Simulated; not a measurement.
## Carriers in AlP (F-43m)

```yaml
crystal:
  lattice:
    - [0.00000, 2.71693, 2.71693]
    - [2.71693, 0.00000, 2.71693]
    - [2.71693, 2.71693, 0.00000]
  atoms:
    - { symbol: Al, position: [0.00000, 0.00000, 0.00000] }
    - { symbol: P, position: [0.75000, 0.75000, 0.75000] }
```

Computed, not measured; unless marked otherwise by LDA, all-electron LAPW, scalar-relativistic. k mesh 8×8×8, fixed occupations, basis error target 1 meV/atom. The cell was relaxed by PAW under this functional.

Extrema are searched on a 12×12×12 mesh and refined by Newton steps; masses come from band slopes 0.005 Å⁻¹ away, 1/m* = (1/ħ²) d²E/dk², negative for holes (the finite step makes the lightest masses up to about 3 % heavy). k is in units of the reciprocal vectors.

(1) Where are the band edges, and is the gap direct?

(2) What are the electron masses at the edge?

(3) Several bands lie at or near the hole edge, or its surface isn't an ellipsoid. What are the masses by direction?

(4) Along the Cartesian direction 100 the conduction slope is 0.04917 eV·Å one step out. What is it four steps out, and what does that say?

(5) What electronic dielectric constant and refractive index follow from the same bands (independent particles)?

(6) What gap does PAW give in the same cell?

(7) Cells strained by ±0.5 % (all lengths, zz alone, equal engineering shears γ in yz, zx, xy; ions relaxed) give deformation potentials. How do the edge levels move, in eV per unit strain against the centre of the top valence set?

Results:

(1) The valence maximum lies at Gamma (0.000, 0.000, 0.000) and the conduction minimum at X (0.000, -0.500, -0.500), so the Kohn-Sham gap of 1.419 eV is indirect; the least direct gap on the mesh is 3.222 eV.

(2) The principal masses are 0.241, 0.241, 0.775 mₑ. One valley has a density-of-states mass (m₁m₂m₃)^(1/3) = 0.356; 3 valleys give N^(2/3) times that, 0.74; the direction-averaged conductivity mass 3/Σ(1/mᵢ) is 0.313 mₑ.

(3) 

```
direction  branch from the edge  its level at the point (eV from the edge)   m*/mₑ
      100                     1                                      0.000  -0.537
      100                     2                                      0.000  -0.537
      100                     3                                      0.000  -0.197
      110                     1                                      0.000   -6.79
      110                     2                                      0.000  -0.537
      110                     3                                      0.000  -0.148
      111                     1                                      0.000   -1.39
      111                     2                                      0.000   -1.39
      111                     3                                      0.000  -0.136
     11-2                     1                                      0.000   -1.63
     11-2                     2                                      0.000  -0.775
     11-2                     3                                      0.000  -0.145
```

(4) 0.1966 eV·Å, 3.998 times the first; a parabola would give 4, so the band is nearly parabolic here.

(5) ε∞ = (9.13, 9.13, 9.13), so n ≈ √ε∞ = 3.02 (mean over directions) well under the gap and the normal reflectivity is ((n − 1)/(n + 1))² = 0.253. With the conductivity mass, a hydrogenic donor screened by ε∞ alone would bind by 13.6 eV × m*/ε∞² = 51 meV; static screening by the ions makes it shallower. Local fields, left out here, lower ε∞ by several per cent.

(6) 1.419 eV, 0 meV from the LAPW value.

(7) 

| point | k | side | bands | level (eV) | d/dlnV | d/dε_zz | d/dγ | split/ε_zz | split/γ |
| --- | --- | --- | --- | --- | --- | --- | --- | --- | --- |
| Gamma | 0.00 0.00 0.00 | valence | 3 | 0.000 | 0.00 | 0.00 | 0.00* | 4.77 | 12.80 |
| Gamma | 0.00 0.00 0.00 | conduction | 1 | 3.222 | -8.55 | -8.55 | -0.05* | – | – |
| X | 0.00 -0.50 -0.50 | valence | 2 | -2.148 | 2.07 | -0.29 | 0.00* | 0.10 | 12.36 |
| X | 0.00 -0.50 -0.50 | conduction | 1 | 1.419 | 1.93 | 0.16 | 0.00* | – | – |
| X | -0.50 -0.50 0.00 | valence | 2 | -2.148 | 2.07 | 6.79 | 0.00* | 0.00 | 12.36 |
| X | -0.50 -0.50 0.00 | conduction | 1 | 1.419 | 1.93 | 5.47 | 0.00* | – | – |
| L | 0.00 0.50 0.00 | valence | 2 | -0.777 | 0.59 | 0.59 | -2.46 | 8.24 | 6.60 |
| L | 0.00 0.50 0.00 | conduction | 1 | 2.713 | -3.77 | -3.77 | -4.31 | – | – |
| L | 0.50 0.50 0.50 | valence | 2 | -0.777 | 0.59 | 0.59 | 7.39 | 8.24 | 0.00 |
| L | 0.50 0.50 0.50 | conduction | 1 | 2.713 | -3.77 | -3.77 | 12.93 | – | – |

For the triplet at Γ the single level moves against the pair by 3bε_zz and by 3√3 d (γ/2), so b = -1.59 eV and d = -4.93 eV.

Sets with another level within 0.15 eV are left out, since it mixes in under strain; the reference set stays in any case. Entries marked * vanish by symmetry to first order; what they show is the residue of the finite step. These cells use a basis error target of 0.5 meV/atom.

Known limits: semilocal gaps are low, and what follows the gap (onsets, screening, light masses) shifts with it; without spin-orbit coupling, bands that meet at the valence top are not the light and heavy holes of experiment; the frozen-core PAW files of the compared runs were fitted under PBE, their cores solved anew for this functional.

Cost: 12 timed runs behind this (inputs of 2 atoms) needed 1.7 to 33 s of wall time each (median 11 s), on one thread of Arm Neoverse V2. Of these: LDA band structure, 23 s. Launch command: `dft run input.yaml --threads 1 --pin off --max-ram 3072MiB --backend cpu --events-out ev --progress --plain --runs-dir out`. The hosts were shared, so the times are rough. The program was a development build.
